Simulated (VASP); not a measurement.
Write the native input for VASP 6.6.1 that does the following.

| Item | Value |
| --- | --- |
| Task | single point |
| Functional | PBE |
| Potentials or basis | VASP PAW PBE potentials, release 64 (In_d, Ga_d, P) |
| Cutoff | 520 eV |
| k mesh | 8 × 8 × 8 |
| Occupations | fermi-dirac, width 0.05 eV |
| Spin | no spin polarisation |
| Further INCAR settings | ALGO = Normal; EDIFF = 1e-07; NBANDS = 26 |

The structure of InGaP2 lies in POSCAR:

```
InGaP2
1.0
    2.0273717651      1.1705036343      6.6343427726
   -2.0273717651      1.1705036343      6.6343427726
    0.0000000000     -2.3410072687      6.6343427726
In Ga P
1 1 2
Direct
    0.4997530000      0.4997530000      0.4997530000
    0.9997810000      0.9997810000      0.9997810000
    0.3700420000      0.3700420000      0.3700420000
    0.8804250000      0.8804250000      0.8804250000
```

The cell comes from a database or a generator and needn't be the stable form of this composition.

The input as run:

INCAR

```
SYSTEM = InGaP2
PREC = Accurate ; ENCUT = 520
EDIFF = 1E-7 ; ISMEAR = -1
SIGMA = 0.05 ; LREAL = .FALSE.
LASPH = .TRUE. ; NELM = 60
ALGO = Normal ; ISIF = 2
LWAVE = .FALSE. ; LCHARG = .TRUE.
GGA = PE ; LELF = .TRUE.
LVHAR = .TRUE. ; NBANDS = 26
```

KPOINTS

```
Automatic mesh
0
G
  8 8 8
  0 0 0
```

Potentials or basis: VASP PAW PBE potentials, release 64 (In_d, Ga_d, P).

Command:

```sh
$ cat potpaw_PBE.64/In_d/POTCAR potpaw_PBE.64/Ga_d/POTCAR potpaw_PBE.64/P/POTCAR > POTCAR
$ mpirun -np 1 vasp_std > vasp.out
```

It gave:

- Pressure: 0.1 GPa
- Largest force: 0.059 eV/Å
- Band gap on the k mesh: 0.55 eV, direct

Caveat: spin-orbit coupling is left out, which moves the levels of the heavy elements.

Run time: 4.9 min on 1 thread of AMD EPYC 9R45 96-Core Processor (Zen 5), on a shared host, peak memory 0.47 GiB.
